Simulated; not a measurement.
## Li2CN2 (I4/mmm)

The calculation used DFT r2SCAN, scalar-relativistic, plane waves, PAW.

Settings: cutoff 500 eV, Γ-centred mesh 10×10×10 on the computed 5-atom cell, Gaussian smearing of 0.02 eV; no spin polarisation.

The structure is relaxed at this level of theory with its symmetry kept. Whether it is the stable form of this composition wasn't checked.

```cif
data_structure
_symmetry_space_group_name_H-M 'I4/mmm'
_symmetry_Int_Tables_number 139
_cell_length_a 3.6564
_cell_length_b 3.6564
_cell_length_c 8.7038
_cell_angle_alpha 90.000
_cell_angle_beta 90.000
_cell_angle_gamma 90.000
_cell_volume 116.36
loop_
_atom_site_label
_atom_site_type_symbol
_atom_site_symmetry_multiplicity
_atom_site_Wyckoff_symbol
_atom_site_fract_x
_atom_site_fract_y
_atom_site_fract_z
_atom_site_occupancy
Li1 Li 4 d 0.00000 0.50000 0.25000 1
C1 C 2 a 0.00000 0.00000 0.00000 1
N1 N 4 e 0.00000 0.00000 0.14107 1
```

```json
{
 "Space group": "I4/mmm (No. 139)",
 "Volume per atom": "78.5 bohr³",
 "Formation energy from the elements' standard states (uncorrected)": "-0.765 eV/atom",
 "Generalised Kohn–Sham band gap": "4.06 eV, direct at M",
 "Löwdin character of the top 1 eV of the valence band": "N 2p 96 %",
 "Electron masses at the edge by Cartesian direction of the standard setting (m_e; degenerate bands sorted by energy; no spin-orbit coupling)": "x: 0.54; y: 0.54; z: 2.3",
 "Hole masses at the edge by Cartesian direction of the standard setting (m_e; degenerate bands sorted by energy; no spin-orbit coupling)": "x: 6.2, 1.3; y: 6.2, 1.3; z: 0.58, 0.58",
 "Bulk modulus": "48 GPa",
 "Its pressure derivative": "3.8"
}
```

Run times: 11 of the runs behind this took 5.5 to 75 s of wall time each (median 29 s), on one thread (processor not recorded). Among them: r2SCAN fixed-volume relaxation (4 runs), 29 to 33 s each; r2SCAN cell relaxation, 43 s; r2SCAN single point, 75 s. Launch command of the longest: `dft run input.yaml --threads 1 --pin off --max-ram 2560MiB --backend cpu --events-out ev --progress --plain --runs-dir out`. Each time covers all that its run computed. The program was a development build.
